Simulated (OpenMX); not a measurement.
# Cs (Im-3m) in OpenMX: a series of runs

One crystal, Cs, is run at these levels: PBE; tasks: band structure.

Program: OpenMX 3.8.5. These are calculated values, not measurements. Logs are shortened: lines on timing, memory, paths and dates and some standing lists are left out, and cuts for length are marked.

## Step 1: The crystal as given

The structure is cubic, space group Im-3m (No. 229). Conventional cell: a = 6.257 Å, b = 6.257 Å, c = 6.257 Å, α = 90.00°, β = 90.00°, γ = 90.00°.

## Step 2: Band structure, PBE, non-collinear spin, zero start

Cs.dat reads:

```
System.CurrrentDirectory             ./
System.Name                          Cs
DATA.PATH                            ./DFT_DATA13
level.of.stdout                      1
level.of.fileout                     0
Species.Number                       1
<Definition.of.Atomic.Species
  Cs  Cs12.0-s3p2d2          Cs_PBE13
Definition.of.Atomic.Species>

Atoms.Number                         1
Atoms.SpeciesAndCoordinates.Unit     FRAC
<Atoms.SpeciesAndCoordinates
    1  Cs    0.0000000000    0.0000000000    0.0000000000   4.500  4.500     0.00    0.00    0.00    0.00  0  off
Atoms.SpeciesAndCoordinates>

Atoms.UnitVectors.Unit               Ang
<Atoms.UnitVectors
    -3.1284650614    3.1284650614    3.1284650614
     3.1284650614   -3.1284650614    3.1284650614
     3.1284650614    3.1284650614   -3.1284650614
Atoms.UnitVectors>

scf.XcType                           GGA-PBE
scf.SpinPolarization                 nc
scf.ElectronicTemperature            580.226
scf.energycutoff                     300.0
scf.maxIter                          100
scf.EigenvalueSolver                 band
scf.Kgrid                            5 5 5
scf.Mixing.Type                      rmm-diisk
scf.Init.Mixing.Weight               0.05
scf.Min.Mixing.Weight                0.001
scf.Max.Mixing.Weight                0.3
scf.Mixing.History                   25
scf.Mixing.StartPulay                8
scf.criterion                        1.0e-7
MD.Type                              nomd
Band.dispersion                      on
Band.Nkpath                          6
<Band.kpath
   26   0.000000  0.000000  0.000000    0.500000 -0.500000  0.500000  G H
   18   0.500000 -0.500000  0.500000    0.000000  0.000000  0.500000  H N
   18   0.000000  0.000000  0.500000    0.000000  0.000000  0.000000  N G
   22   0.000000  0.000000  0.000000    0.250000  0.250000  0.250000  G P
   22   0.250000  0.250000  0.250000    0.500000 -0.500000  0.500000  P H
   13   0.250000  0.250000  0.250000    0.000000  0.000000  0.500000  P N
Band.kpath>
```

Potentials or basis: OpenMX 2013 PBE set, Cs12.0-s3p2d2, grid cutoff 300 Ry.

The run is started by

```
openmx Cs.dat -nt 1 > Cs.std
```

Cs.out:

```text
Required cutoff energy (Ryd) for 3D-grids = 300.0000
      Used cutoff energy (Ryd) for 3D-grids = 285.9134, 285.9134, 285.9134
  Num. of grids of a-, b-, and c-axes = 45, 45, 45

  Num.Grid1.    45
  Num.Grid2.    45
  Num.Grid3.    45

  Cell_Volume =    826.514403068155 (Bohr^3)
  GridVol     =      0.009070116906 (Bohr^3)
  Cell vectors (bohr) of the grid cell (gtv)
    gtv_a = -0.131376482909,  0.131376482909,  0.131376482909
    gtv_b =  0.131376482909, -0.131376482909,  0.131376482909
    gtv_c =  0.131376482909,  0.131376482909, -0.131376482909
    |gtv_a| =  0.227550743317
    |gtv_b| =  0.227550743317
    |gtv_c| =  0.227550743317

***********************************************************

***********************************************************
                  SCF history at MD= 1
***********************************************************

   SCF=   1  NormRD=  1.000000000000  Uele= -5.019189368785
   SCF=   2  NormRD=  0.041533660351  Uele= -5.021370918343
   SCF=   3  NormRD=  0.039603077387  Uele= -5.023036720317
   SCF=   4  NormRD=  0.028850890583  Uele= -5.032410613580
   SCF=   5  NormRD=  0.021338733373  Uele= -5.038455340533
   SCF=   6  NormRD=  0.015921352912  Uele= -5.042386958085
   SCF=   7  NormRD=  0.011931206116  Uele= -5.044967688247
   SCF=   8  NormRD=  0.005170584441  Uele= -5.046678121750
   SCF=   9  NormRD=  0.000104780359  Uele= -5.050312807329
   SCF=  10  NormRD=  0.000022785065  Uele= -5.050388290320
   SCF=  11  NormRD=  0.000000181425  Uele= -5.050386204533
   SCF=  12  NormRD=  0.000000015631  Uele= -5.050386374232
   SCF=  13  NormRD=  0.000000001105  Uele= -5.050386373018

***********************************************************
        Total energy (Hartree) at MD = 1
***********************************************************

  Uele.         -5.050386373018

  Ukin.          5.104769585622
  UH0.        -173.010477564066
  UH1.           0.000171180111
  Una.          -6.599981427096
  Unl.           0.896334794564
  Uxc0.         -2.598193988022
  Uxc1.         -2.598193988022
  Ucore.       156.926141666252
  Uhub.          0.000000000000
  Ucs.           0.000000000000
  Uzs.           0.000000000000
  Uzo.           0.000000000000
  Uef.           0.000000000000
  UvdW           0.000000000000
  Utot.        -21.879429740656

  Note:
[... 19 lines left out ...]
  (see also PRB 72, 045121(2005) for the energy contributions)

  Chemical potential (Hartree)      -0.099823335394

***********************************************************
           Eigenvalues (Hartree) of SCF KS-eq.
***********************************************************

   Chemical Potential (Hatree) =  -0.09982333539433
   Number of States            =   9.00000000000005
   Eigenvalues

   kloop=0
   k1=  -0.40000 k2=  -0.40000 k3=  -0.40000

    1   -0.97607646135302
    2   -0.97607646135302
    3   -0.49717990359789
    4   -0.49717990359789
    5   -0.49717988711359
    6   -0.49717988711359
[... 14 lines left out ...]
   21    0.08663279641009
   22    0.08663279641009
   [... 16 higher levels ...]

   kloop=1
   k1=  -0.40000 k2=  -0.40000 k3=  -0.20000

    1   -0.97616535693266
    2   -0.97616535693266
    3   -0.49778593154505
    4   -0.49778593154505
    5   -0.49613000869785
    6   -0.49613000869785
[... 14 lines left out ...]
   21    0.08299882343158
   22    0.08299882343158
   [... 16 higher levels ...]

   [... 60 further k-points ...]

   kloop=62
   k1=   0.00000 k2=  -0.00000 k3=   0.00000

    1   -0.97637232903354
    2   -0.97637232903354
    3   -0.49421857631710
    4   -0.49421857631710
    5   -0.49421857631615
    6   -0.49421857631615
[... 14 lines left out ...]
   21    0.22734415664778
   22    0.22734415664778
   [... 16 higher levels ...]

   [... 61 further k-points ...]

   kloop=124
   k1=   0.40000 k2=   0.40000 k3=   0.40000

    1   -0.97607645942446
    2   -0.97607645942446
    3   -0.49717990255122
    4   -0.49717990255122
    5   -0.49717988606705
    6   -0.49717988606705
[... 14 lines left out ...]
   21    0.08663250591352
   22    0.08663250591352
   [... 16 higher levels ...]

***********************************************************
                   Mulliken populations
***********************************************************

   Total spin moment (muB)   0.000000000   Angles (Deg) 90.000000000   0.000000000

               Up       Down      Sum      Diff        theta      phi
    1   Cs   4.50000  4.50000   9.00000   0.00000    90.00000    0.00000

 Sum of MulP: up   =     4.50000 down          =     4.50000
              total=     9.00000 ideal(neutral)=     9.00000

  Decomposed Mulliken populations

    1   Cs          Up spin      Down spin     Sum           Diff           Angles(Deg)
            multiple
  s           0    1.002004850  1.002004850   2.004009700   0.000000000    90.0000    0.0000
   sum over m      1.002004850  1.002004850   2.004009700   0.000000000
  s           1    0.415241796  0.415241796   0.830483593   0.000000000    90.0000    0.0000
   sum over m      0.415241796  0.415241796   0.830483593   0.000000000
  s           2    0.004569242  0.004569242   0.009138485   0.000000000    90.0000    0.0000
   sum over m      0.004569242  0.004569242   0.009138485   0.000000000
   sum over m+mul  1.421815889  1.421815889   2.843631777   0.000000000
  px          0    0.999039773  0.999039773   1.998079545   0.000000000    90.0000    0.0000
  py          0    0.999039773  0.999039773   1.998079545   0.000000000    90.0000    0.0000
  pz          0    0.999039772  0.999039772   1.998079544   0.000000000    90.0000    0.0000
   sum over m      2.997119317  2.997119317   5.994238634   0.000000000
  px          1    0.016133538  0.016133538   0.032267077   0.000000000    90.0000    0.0000
  py          1    0.016133538  0.016133538   0.032267077   0.000000000    90.0000    0.0000
  pz          1    0.016133538  0.016133538   0.032267076   0.000000000    90.0000    0.0000
   sum over m      0.048400615  0.048400615   0.096801230   0.000000000
   sum over m+mul  3.045519932  3.045519932   6.091039864   0.000000000
  d3z^2-r^2   0    0.005635230  0.005635230   0.011270459   0.000000000    90.0000    0.0000
  dx^2-y^2    0    0.005635232  0.005635232   0.011270463   0.000000000    90.0000    0.0000
  dxy         0    0.003346397  0.003346397   0.006692793   0.000000000    90.0000    0.0000
  dxz         0    0.003346396  0.003346396   0.006692793   0.000000000    90.0000    0.0000
  dyz         0    0.003346396  0.003346396   0.006692793   0.000000000    90.0000    0.0000
   sum over m      0.021309651  0.021309651   0.042619302   0.000000000
  d3z^2-r^2   1    0.009550450  0.009550450   0.019100901   0.000000000    90.0000    0.0000
  dx^2-y^2    1    0.009550459  0.009550459   0.019100918   0.000000000    90.0000    0.0000
  dxy         1   -0.002582126 -0.002582126  -0.005164251   0.000000000    90.0000    0.0000
  dxz         1   -0.002582128 -0.002582128  -0.005164255   0.000000000    90.0000    0.0000
  dyz         1   -0.002582128 -0.002582128  -0.005164255   0.000000000    90.0000    0.0000
   sum over m      0.011354528  0.011354528   0.022709057   0.000000000
   sum over m+mul  0.032664179  0.032664179   0.065328359   0.000000000

***********************************************************
                     Orbital moments
***********************************************************

   Total Orbital Moment (muB)   0.000000000   Angles  (Deg)  0.021081401   0.000000000

          Orbital moment (muB)   theta (Deg)  phi (Deg)
    1   Cs   0.00000             0.02108    0.00000

  Decomposed Orbital Moments

    1   Cs         Orbital Moment(muB)    Angles (Deg)
            multiple
  s           0    0.000000000           90.0000    0.0000
   sum over m      0.000000000           90.0000    0.0000
  s           1    0.000000000           90.0000    0.0000
   sum over m      0.000000000           90.0000    0.0000
  s           2    0.000000000           90.0000    0.0000
   sum over m      0.000000000           90.0000    0.0000
  px          0    0.000000000            0.0065    0.0000
  py          0    0.000000000            0.0114    0.0000
  pz          0    0.000000000           90.0000    0.0000
   sum over m      0.000000000            0.0144    0.0000
  px          1    0.000000000          179.9957    0.0000
  py          1    0.000000000          179.9917    0.0000
  pz          1    0.000000000           90.0000    0.0000
   sum over m      0.000000000          179.9860    0.0000
  d3z^2-r^2   0    0.000000000           90.0000    0.0000
  dx^2-y^2    0    0.000000000          179.9866    0.0000
  dxy         0    0.000000000          179.9750    0.0000
  dxz         0    0.000000000            0.0606    0.0000
  dyz         0    0.000000000            0.0341    0.0000
   sum over m      0.000000000          179.7996    0.0000
  d3z^2-r^2   1    0.000000000           90.0000    0.0000
  dx^2-y^2    1    0.000000000            0.0224    0.0000
  dxy         1    0.000000000            0.0087    0.0000
  dxz         1    0.000000000            0.0307    0.0000
  dyz         1    0.000000000            0.0092    0.0000
   sum over m      0.000000000            0.0245    0.0000

***********************************************************
       xyz-coordinates (Ang) and forces (Hartree/Bohr)
***********************************************************

<coordinates.forces
  1
    1    Cs     0.00000   0.00000   0.00000   0.000000000001  0.000000000000 -0.000000000000
coordinates.forces>

***********************************************************
       Fractional coordinates of the final structure
***********************************************************

     1     Cs     0.00000000000000   0.00000000000000   0.00000000000000
```

Wall time 2.9 min (1 thread of Intel Xeon Platinum 8259CL at 2.50GHz (Skylake/Cascade Lake), shared host); peak memory 1.4 GiB.

What came out:

| Quantity | Value |
| --- | --- |
| Free energy | -595.3819 eV |
| Band gap along the path | none (metal or under the smearing width) |
| Net moment | 0.00 μB per cell |

Levels at the corners of the path, in eV from the Fermi level:
```csv
point,band 4,band 5,band 6,band 7,band 8,band 9,band 10,band 11,band 12,band 13
Γ,-10.73,-10.73,-10.73,-10.73,-10.73,-1.63,-1.63,2.41,2.41,2.42
H,-10.81,-10.81,-10.81,-10.81,-10.81,0.65,0.65,0.65,0.65,3.19
N,-10.84,-10.77,-10.77,-10.73,-10.73,0.02,0.02,0.91,0.91,1.61
Γ,-10.73,-10.73,-10.73,-10.73,-10.73,-1.63,-1.63,2.41,2.41,2.42
P,-10.79,-10.79,-10.79,-10.79,-10.79,0.93,0.93,0.93,0.93,0.93
H|P,-10.81,-10.81,-10.81,-10.81,-10.81,0.65,0.65,0.65,0.65,3.19
N,-10.84,-10.77,-10.77,-10.73,-10.73,0.02,0.02,0.91,0.91,1.61
```

Caveat: spin-orbit coupling is left out, which moves the levels of the heavy elements; the basis of atomic orbitals isn't converged, which shifts pressures, moduli and gaps.

## Step 3: Band structure, PBE, non-collinear spin, zero start, spin-orbit coupling

Cs.dat: that of step 2 with these lines changed.

```diff
@@ -25,2 +25,3 @@
 scf.SpinPolarization                 nc
+scf.SpinOrbit.Coupling               on
 scf.ElectronicTemperature            580.226
```

Potentials or basis: OpenMX 2013 PBE set, Cs12.0-s3p2d2, grid cutoff 300 Ry.

The run is started by

```
openmx Cs.dat -nt 1 > Cs.std
```

It took 3.1 min on 1 thread of Intel Xeon Platinum 8259CL at 2.50GHz (Skylake/Cascade Lake), shared host; peak memory 1.4 GiB.

It converged, with:

- Band gap along the path: none (metal or under the smearing width)
- Net moment: 0.00 μB per cell

Levels at the corners of the path, in eV from the Fermi level:
```csv
point,band 5,band 6,band 7,band 8,band 9,band 10,band 11,band 12
Γ,-10.19,-10.19,-10.19,-10.19,-1.64,-1.64,2.38,2.38
H,-10.28,-10.28,-10.28,-10.28,0.64,0.64,0.64,0.64
N,-10.28,-10.28,-10.21,-10.21,0.01,0.01,0.91,0.91
Γ,-10.19,-10.19,-10.19,-10.19,-1.64,-1.64,2.38,2.38
P,-10.26,-10.26,-10.26,-10.26,0.86,0.86,0.96,0.96
H|P,-10.28,-10.28,-10.28,-10.28,0.64,0.64,0.64,0.64
N,-10.28,-10.28,-10.21,-10.21,0.01,0.01,0.91,0.91
```

Caveat: total energies with and without spin-orbit coupling shouldn't be compared in this program; the basis of atomic orbitals isn't converged, which shifts pressures, moduli and gaps.
